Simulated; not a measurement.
# NaAg$_{2}$: all-electron results

```xyz
6
Lattice="0.0000 3.9615 3.9615 3.9615 0.0000 3.9615 3.9615 3.9615 0.0000" Properties=species:S:1:pos:R:3 pbc="T T T"
Na    3.9615    3.9615    3.9615
Na    5.9422    5.9422    5.9422
Ag    0.9904    0.9904    0.9904
Ag    0.9904    2.9711    2.9711
Ag    2.9711    2.9711    0.9904
Ag    2.9711    0.9904    2.9711
```

Atoms are numbered in the order listed.

The cell is COD entry 1509675, as deposited and not checked against the literature; nothing was relaxed.

Levels of theory: DFT, PBE, all-electron LAPW, scalar-relativistic; DFT, PBE, PAW with the program's default frozen-core files, scalar-relativistic.

For LAPW: a Γ-centred 7×7×7 k mesh, Fermi–Dirac smearing of 0.03 eV, basis error target 1 meV/atom, no spin polarisation. PAW takes a cutoff of 420 eV at this cell. The runs share mesh, smearing and spin set-up. Values come from LAPW unless marked.

```json
{"Band gap": "none: bands cross the Fermi level, a metal", "Bader charges (from the PAW run)": "Na1 +0.76, Ag3 -0.38 e", "Löwdin charges (with 0.43 e of the cell spilling out of the atomic basis, so their sizes and signs hang on that basis)": "Na1 0.24, Ag3 -0.01 e", "Volume per atom": "20.72 Å³"}
```

Problem. Predict this quantity. Pressure at this cell.

Solution. 1.88 GPa.

Problem. Predict this quantity. Density of states at the Fermi level (0.2 eV bin).

Solution. 1.64 states/eV per cell.

Of two timed runs behind this (inputs of 6 atoms), the shorter took 16 s of wall time and the longer 34 s, on 2 threads of Intel Xeon Platinum 8488C (Sapphire Rapids). Launch command: `dft run input.yaml --threads 2 --pin off --max-ram 6144MiB --backend cpu --events-out ev --progress --plain --runs-dir out`. The hosts were shared, and the program was a development build.
